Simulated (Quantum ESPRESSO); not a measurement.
HRh:

```
Rh H
1.0
     0.00000    2.01248    2.01248
     2.01248    0.00000    2.01248
     2.01248    2.01248    0.00000
Rh H
1 1
Direct
  0.00000 0.00000 0.00000
  0.50000 0.50000 0.50000
```

The cell comes from a database or a generator and needn't be the stable form of this composition.

* Program: Quantum ESPRESSO 7.5
* Task: single point
* Functional: PBE
* Potentials or basis: SSSP 1.3 efficiency PBE
* Cutoff: 816 eV
* Density cutoff: 6531 eV
* k mesh: 11 × 11 × 11
* Occupations: fermi-dirac, width 0.05 eV
* Spin: no spin polarisation

On this cell: pressure 1.5 GPa; largest force zero by symmetry; band gap on the k mesh none (metal or under the smearing width).

The same run follows on a disturbed copy (atoms moved at random, drawn with an rms of 0.05 Å):

```xyz
2
Lattice="0.0000 2.0125 2.0125 2.0125 0.0000 2.0125 2.0125 2.0125 0.0000" Properties=species:S:1:pos:R:3 pbc="T T T"
Rh   -0.0769   -0.0207   -0.0289
H     2.0463    1.9910    2.0233
```

Q: What does the disturbed cell give?

A: The energy (extrapolated to zero smearing) moves by +1.0 meV/atom; pressure 2.1 GPa; largest force 0.044 eV/Å; band gap on the k mesh none (metal or under the smearing width).

Forces on the atoms (eV/Å):
```
Rh   0.043  0.000  0.010
H   -0.043  0.000 -0.010
```

Stress tensor (GPa, compression positive):
```
 2.54  0.00 -0.05
 0.00  1.79  0.00
-0.05  0.00  1.88
```

Run times: of two timed runs behind this (PBE single point; inputs of 2 atoms), the shorter took 11 s of wall time and the longer 1.9 min, on one thread of Arm Neoverse V1. Launch command: `OMP_NUM_THREADS=1 pw.x -in pw.in > pw.out`. The hosts were shared with other jobs.
